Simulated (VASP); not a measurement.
Input of a VASP 6.6.1 run:

INCAR

```
  PREC = Accurate
  ENCUT = 520
  EDIFF = 1E-6
  ISMEAR = -1
  SIGMA = 0.05
  LREAL = F
  LASPH = T
  NELM = 150
  ALGO = Normal
  ISIF = 2
  LWAVE = F
  LCHARG = F
  ISPIN = 2
  MAGMOM = 0 0 0 0 2.41
  LORBIT = 11
  NUPDOWN = 2.41
  LMAXMIX = 4
  LDAU = T
  LDAUTYPE = 2
  LDAUL = -1 -1 2
  LDAUU = 0 0 3
  LDAUJ = 0 0 0
  LDAUPRINT = 1
  GGA = PE
  NBANDS = 32
```

KPOINTS

```
regular mesh
0
Gamma
  5 5 5
```

Contents of POSCAR:

```
KCoF3
1.0
    4.0710000000      0.0000000000      0.0000000000
    0.0000000000      4.0710000000      0.0000000000
    0.0000000000      0.0000000000      4.0710000000
K F Co
1 3 1
Direct
    0.0000000000      0.0000000000      0.0000000000
    0.0000000000      0.5000000000      0.5000000000
    0.5000000000      0.0000000000      0.5000000000
    0.5000000000      0.5000000000      0.0000000000
    0.5000000000      0.5000000000      0.5000000000
```

Potentials or basis: VASP PAW PBE potentials, release 64 (K_sv, F, Co).

Command:

```bash
$ cat potpaw_PBE.64/K_sv/POTCAR potpaw_PBE.64/F/POTCAR potpaw_PBE.64/Co/POTCAR > POTCAR
$ mpirun -np 1 vasp_std > vasp.out
```

Task: Predict the pressure.

Result: 0.4 GPa.

Eigenvalues of the final occupation matrices:
```csv
site,spin,trace,eigenvalues
site 5 d,1,4.76,0.92 0.92 0.97 0.97 0.97
site 5 d,2,2.45,0.10 0.10 0.75 0.75 0.75
```

Caveat: the total moment is fixed, so each spin has its own Fermi level; a cell with one magnetic atom can't hold antiferromagnetic order, which such compounds often take. The state reached can hang on the start; a lower one may exist.

Run time: the PBE+U single point behind this (5 atoms in its input) needed 19 s of wall time on one MPI rank of Intel Xeon 6975P-C (Granite Rapids). The host was shared with other jobs.
